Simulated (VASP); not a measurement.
Input of a VASP 6.6.1 run:

Contents of INCAR:

```
PREC     = Accurate       # precision mode
ENCUT    = 520            # plane-wave cutoff, eV
EDIFF    = 1E-6           # SCF threshold, eV
ISMEAR   = -1             # smearing method
SIGMA    = 0.05           # smearing width, eV
LREAL    = F              # projectors in reciprocal space
LASPH    = T              # aspherical terms in the spheres
NELM     = 100            # most SCF steps
ALGO     = Fast           # electronic algorithm
ISIF     = 2              # what is computed and relaxed
LWAVE    = F              # write WAVECAR
LCHARG   = F              # write CHGCAR
GGA      = PS             # functional
NBANDS   = 12             # bands
```

File KPOINTS:

```
Automatic mesh
0
Gamma
  7 7 7
```

The input POSCAR:

```
CsH
1.0
    0.0000000000      3.1880000000      3.1880000000
    3.1880000000      0.0000000000      3.1880000000
    3.1880000000      3.1880000000      0.0000000000
Cs H
1 1
Direct
    0.0000000000      0.0000000000      0.0000000000
    0.5000000000      0.5000000000      0.5000000000
```

Potentials or basis: VASP PAW PBE potentials, release 64 (Cs_sv, H).

Command:

```sh
$ cat potpaw_PBE.64/Cs_sv/POTCAR potpaw_PBE.64/H/POTCAR > POTCAR
$ mpirun -np 1 vasp_std > vasp.out
```

What does it give for the pressure?

-0.5 GPa.

What does it give for the band gap on the k mesh?

2.39 eV, direct.

Caveat: the PAW data sets were made with another functional, which shifts forces and pressure a little; spin-orbit coupling is left out, which moves the levels of the heavy elements; an odd mesh through Γ misses points on the zone boundary, where band edges often lie.

The PBEsol single point behind this (2 atoms in its input) took 14 s (wall time) on one MPI rank of Intel Xeon 6975P-C (Granite Rapids). The host was shared with other jobs, which can slow a run.
